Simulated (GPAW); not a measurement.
# GeSe (Pnma) in GPAW: single point with PBE

Aim: the single point of GeSe with PBE.

Everything below comes from runs of GPAW 26.7.0. Logs are shortened: lines on timing, memory, paths and dates and some standing lists are left out, and cuts for length are marked. The log counts tension as positive stress, the text compression.

## 1. Starting point

The structure is orthorhombic, space group Pnma (No. 62). The conventional cell has a = 10.790 Å, b = 3.820 Å, c = 4.380 Å, α = 90.00°, β = 90.00°, γ = 90.00°. Se (site symmetry m) is surrounded by 3 Ge at 2.54 to 2.58 Å. Ge (site symmetry m) is surrounded by 3 Se at 2.54 to 2.58 Å.

## 2. Single point, PBE

Input file run.py:

```python
from ase.dft.bandgap import bandgap
from ase.io import read, write
from ase.units import GPa
from gpaw import GPAW, PW

atoms = read('GeSe.cif')

calc = GPAW(mode=PW(500),
            xc='PBE',
            kpts={'size': (2, 6, 5), 'gamma': True},
            occupations={'name': 'fermi-dirac', 'width': 0.05},
            nbands=37,
            convergence={'density': 1e-05, 'energy': 1e-05},
            maxiter=80,
            txt='gpaw.txt')
atoms.calc = calc
energy = atoms.get_potential_energy()
forces = atoms.get_forces()
stress = atoms.get_stress()
calc.write('gs.gpw')
write('result.traj', atoms)
print(f'Energy: {energy:.6f} eV')
print('Forces (eV/A):')
print(forces.round(4))
print('Stress (GPa):', (stress / GPa).round(3))
print('Fermi level:', round(calc.get_fermi_level(), 4), 'eV')
print(f'Gap: {bandgap(calc)[0]:.4f} eV, direct: {bandgap(calc, direct=True)[0]:.4f} eV')
```

Input file GeSe.cif:

```cif
data_GeSe
_cell_length_a 10.79000000
_cell_length_b 3.82000000
_cell_length_c 4.38000000
_cell_angle_alpha 90.00000000
_cell_angle_beta 90.00000000
_cell_angle_gamma 90.00000000
_space_group_name_H-M_alt 'Pnma'
_space_group_name_Hall '-P 2ac 2n'
_space_group_IT_number 62
loop_
_space_group_symop_operation_xyz
'x,y,z'
'-x,-y,-z'
'-x+1/2,-y,z+1/2'
'x+1/2,y,-z+1/2'
'x+1/2,-y+1/2,-z+1/2'
'-x+1/2,y+1/2,z+1/2'
'-x,y+1/2,-z'
'x,-y+1/2,z'
loop_
_atom_site_label
_atom_site_type_symbol
_atom_site_symmetry_multiplicity
_atom_site_Wyckoff_symbol
_atom_site_fract_x
_atom_site_fract_y
_atom_site_fract_z
_atom_site_occupancy
Se1 Se 4 c 0.1480000000 0.2500000000 0.5030000000 1
Ge1 Ge 4 c 0.8790000000 0.2500000000 0.1060000000 1
```

Potentials or basis: GPAW PAW data sets (gpaw-data 1.2.1), pw.

Launch:

```console
$ OMP_NUM_THREADS=1 python run.py
```

gpaw.txt:

```text
__  _  _
 | _ |_)|_||  |
 |__||  | ||/\| - 26.7.0

Input parameters:
  mode=PW(ecut=500.0),
  convergence={'density': 1e-05, 'energy': 1e-05},
  kpts=MonkhorstPack(size=(2, 6, 5), gamma=True),
  maxiter=80,
  nbands=37,
  occupations=Occupations(name='fermi-dirac', width=0.05),
  xc=XC(name='PBE')

Diagonalizing LCAO Hamiltonian
Converting LCAO to pw mode
   .--------------------------.
  /|  Ge                      |
 * |               Se         |
 | |                      Se  |
 | | Se                       |
 | .--------Ge----------------.
 |/                      Ge  /
 *--------------------------*

Atoms  # Å, Bohr magnetons
|   | symbol |        x |        y |        z |    initial magnetic moments |
|---|--------|----------|----------|----------|-----------------------------|
| 0 |     Se | 1.596920 | 0.955000 | 2.203140 | ( 0.0000,  0.0000,  0.0000) |
| 1 |     Se | 9.193080 | 2.865000 | 2.176860 | ( 0.0000,  0.0000,  0.0000) |
| 2 |     Se | 3.798080 | 2.865000 | 0.013140 | ( 0.0000,  0.0000,  0.0000) |
| 3 |     Se | 6.991920 | 0.955000 | 4.366860 | ( 0.0000,  0.0000,  0.0000) |
| 4 |     Ge | 9.484410 | 0.955000 | 0.464280 | ( 0.0000,  0.0000,  0.0000) |
| 5 |     Ge | 1.305590 | 2.865000 | 3.915720 | ( 0.0000,  0.0000,  0.0000) |
| 6 |     Ge | 6.700590 | 2.865000 | 2.654280 | ( 0.0000,  0.0000,  0.0000) |
| 7 |     Ge | 4.089410 | 0.955000 | 1.725720 | ( 0.0000,  0.0000,  0.0000) |

Unit cell  # Å
| periodic |         x |        y |        z |   lengths |    angles |
|----------|-----------|----------|----------|-----------|-----------|
|      yes | 10.790000 | 0.000000 | 0.000000 | 10.790000 | 90.000000 |
|      yes |  0.000000 | 3.820000 | 0.000000 |  3.820000 | 90.000000 |
|      yes |  0.000000 | 0.000000 | 4.380000 |  4.380000 | 90.000000 |

Number of symmetries: 2
Symmetry operations  # r_c * U_cc + t_c -> r_c
|   | kind |            matrix            |
|---|------|------------------------------|
| 0 |  E   |  1, 0, 0,  0, 1, 0,  0, 0, 1 |
| 1 |  i   | -1, 0, 0,  0,-1, 0,  0, 0,-1 |

BZ-sampling:
  Number of BZ points: 60
  Number of IBZ points: 32

  Monkhorst-Pack size: [2, 6, 5]
  Monkhorst-Pack shift: [0.25, 0.08333333333333333, 0.0]

K-points  # in reciprocal-cell coordinates
|     |                                coordinates |     weight |
|-----|--------------------------------------------|------------|
|   0 | (  0.00000000,   0.00000000,   0.00000000) | 0.01666667 |
|   1 | (  0.00000000,   0.00000000,   0.20000000) | 0.03333333 |
|   2 | (  0.00000000,   0.00000000,   0.40000000) | 0.03333333 |
|   3 | (  0.00000000,   0.16666667,  -0.40000000) | 0.03333333 |
|   4 | (  0.00000000,   0.16666667,  -0.20000000) | 0.03333333 |
|   5 | (  0.00000000,   0.16666667,   0.00000000) | 0.03333333 |
|   6 | (  0.00000000,   0.16666667,   0.20000000) | 0.03333333 |
|   7 | (  0.00000000,   0.16666667,   0.40000000) | 0.03333333 |
|   8 | (  0.00000000,   0.33333333,  -0.40000000) | 0.03333333 |
|   9 | (  0.00000000,   0.33333333,  -0.20000000) | 0.03333333 |
| ... |                                            |            |
|  31 | (  0.50000000,   0.50000000,   0.40000000) | 0.03333333 |

Plane wave coefficients: 4620
Cutoff: 500.0 eV

Spin-components: 1 (collinear spins)
Bands:           37
Projectors:      40
Spin-degeneracy: 2
Datatype:        complex128

Density:
  Valence electrons: 40.0
  Components: 1
  Grid points: [56 20 24]
  Charge: 0.0  # |e|

Potential:
  Grid points: [56 20 24]

species:
  Se:
    name:    Selenium
    Z:       34.0
    valence: 6
    core:    28
    charge:  0.0  # [|e|]
    compensation charges:
      type: gauss
      rc: 0.27  # [Å]
      lmax: 2
    cutoffs:
      filter: 1.77  # [Å]
      core: 2.67  # [Å]
    projectors
    | kind |    occ | energy [eV] | rcut [Å] |
    |------|--------|-------------|----------|
    |   4s |  2.000 |     -17.277 |    0.847 |
    |   4p |  4.000 |      -6.512 |    1.005 |
    |    s |        |       9.935 |    0.847 |
    |    p |        |      20.699 |    1.005 |
    |    d |        |       0.000 |    0.847 |

    Using partial waves for Se as LCAO basis

  Ge:
    name:    Germanium
    Z:       32.0
    valence: 4
    core:    28
    charge:  0.0  # [|e|]
    compensation charges:
      type: gauss
      rc: 0.32  # [Å]
      lmax: 2
    cutoffs:
      filter: 1.77  # [Å]
      core: 3.42  # [Å]
    projectors
    | kind |    occ | energy [eV] | rcut [Å] |
    |------|--------|-------------|----------|
    |   4s |  2.000 |     -11.726 |    1.005 |
    |   4p |  2.000 |      -3.896 |    1.005 |
    |    s |        |      15.485 |    1.005 |
    |    p |        |      23.315 |    1.005 |
    |    d |        |       0.000 |    1.005 |

    Using partial waves for Ge as LCAO basis

Reference energy: -492804.679932  # eV

eigensolver:
  PPCG
  Converge bands: occupied
  niter=2

density mixing:
  MSR1-Mixer
  Pratt-step length: 0.05
  Maximum mixing coefficient: 0.75
  Old densities: 10
  SVD Regularization: 0.005
  Good broyden scale: 1.0
  Trust region scale: 1.0
  Backstep threshold: 4.0
  History deletion threshold: 6.0
  Fourier metric: weight=20.0, sigma=0.015

occupation numbers:
  Fermi-Dirac:
    width: 0.0500  # eV

poisson solver:
  ecut: 4000.0  # eV

xc functional:
  name: PBE with 2 nearest neighbor stencil

convergence criteria:
- Maximum integral of absolute [dens]ity change: 1e-05 electrons / valence electron
- Maximum [total energy] change in last 3 cyles: 1e-05 eV / valence electron
- Maximum integral of absolute [eigenst]ate change: 4e-08 eV^2 / valence electron
maximum number of iterations: 80

SCF iterations
|iter     | |      energy | eigst |  dens |
|---------|-|-------------|-------|-------|
|iter:   1| |  -33.901359 | -0.02 |       |
|iter:   2| |  -33.938632 | -2.17 | -1.10 |
|iter:   3| |  -33.733736 | -2.48 | -1.14 |
|iter:   4| |  -33.711671 | -2.95 | -1.61 |
|iter:   5| |  -33.711547 | -3.69 | -2.09 |
|iter:   6| |  -33.704730 | -4.30 | -2.29 |
|iter:   7| |  -33.704432 | -5.27 | -2.66 |
|iter:   8| |  -33.704442c| -6.43 | -3.30 |
|iter:   9| |  -33.704443c| -7.64c| -3.85 |
|iter:  10| |  -33.704444c| -7.74c| -4.47 |
|iter:  11| |  -33.704444c| -8.63c| -5.26c|

Converged in 11 steps
Energy contributions relative to reference atoms: (reference = -492804.679932)

Energy contributions:
  Kinetic:          66.063036
  Coulomb:         -63.957174
  Zero:             -0.127239
  External:          0.000000
  Xc:              -35.683044
  Entropy:          -0.000046
  Spinorbit:         0.000000
  ----------------------------
  Free energy:     -33.704467
  Extrapolated:    -33.704444

dipole moment: (0.001499, 0.000531, 0.000608)  # |e|*Ang

Fermi level: 6.434
Eigenvalues  # (at kpt = [0.000, 0.000, 0.000])
| band index |      eig [eV] | occ [0-2] |
|------------|---------------|-----------|
|          0 |        -8.516 |     2.000 |
|        ... |               |           |
|         12 |         2.700 |     2.000 |
|         13 |         3.161 |     2.000 |
|         14 |         4.069 |     2.000 |
|         15 |         4.251 |     2.000 |
|         16 |         4.783 |     2.000 |
|         17 |         5.031 |     2.000 |
[... 8 lines left out ...]
|         26 |         9.609 |     0.000 |
|         27 |        10.396 |     0.000 |
|        ... |               |           |
|         36 |        13.815 |     0.000 |

Gap: 0.720 eV
Transition (v -> c):
  (s=0, k=0, n=19, [0.00, 0.00, 0.00]) -> (s=0, k=0, n=20, [0.00, 0.00, 0.00])
No difference between direct/indirect transitions

Forces  # eV/Ang
|        x |        y |        z |
|----------|----------|----------|
| -0.23454 |  0.00001 | -0.01975 |  # Se   0
|  0.23454 | -0.00001 |  0.01975 |  # Se   1
|  0.23457 |  0.00000 | -0.01974 |  # Se   2
| -0.23457 | -0.00000 |  0.01974 |  # Se   3
|  0.20266 | -0.00000 | -0.02729 |  # Ge   4
| -0.20266 |  0.00000 |  0.02729 |  # Ge   5
| -0.20266 |  0.00000 | -0.02731 |  # Ge   6
|  0.20266 | -0.00000 |  0.02731 |  # Ge   7

Stress tensor  # eV/Ang^3
|         x |         y |         z |
|-----------|-----------|-----------|
| -0.024080 | -0.000000 |  0.000000 |
| -0.000000 | -0.019742 |  0.000000 |
|  0.000000 |  0.000000 | -0.015777 |

# Writing to gs.gpw (mode='')
```

Run time: 1.7 min. Hardware: 1 thread of Arm Neoverse V1, shared host; peak memory 0.3 GiB.

Results:

```yaml
Free_energy: -33.7045 eV
Pressure: 3.2 GPa
Largest_force: 0.235 eV/Å
Band_gap_on_the_k_mesh: 0.72 eV, direct
```

Forces in eV/Å, atoms in the order of the input:
```
Se  -0.235  0.000 -0.020
Se   0.235  0.000  0.020
Se   0.235  0.000 -0.020
Se  -0.235  0.000  0.020
Ge   0.203  0.000 -0.027
Ge  -0.203  0.000  0.027
Ge  -0.203  0.000 -0.027
Ge   0.203  0.000  0.027
```

Caveat: the cutoff is short for stress and forces, so pressures can be off by a GPa or more; an odd mesh through Γ misses points on the zone boundary, where band edges often lie.
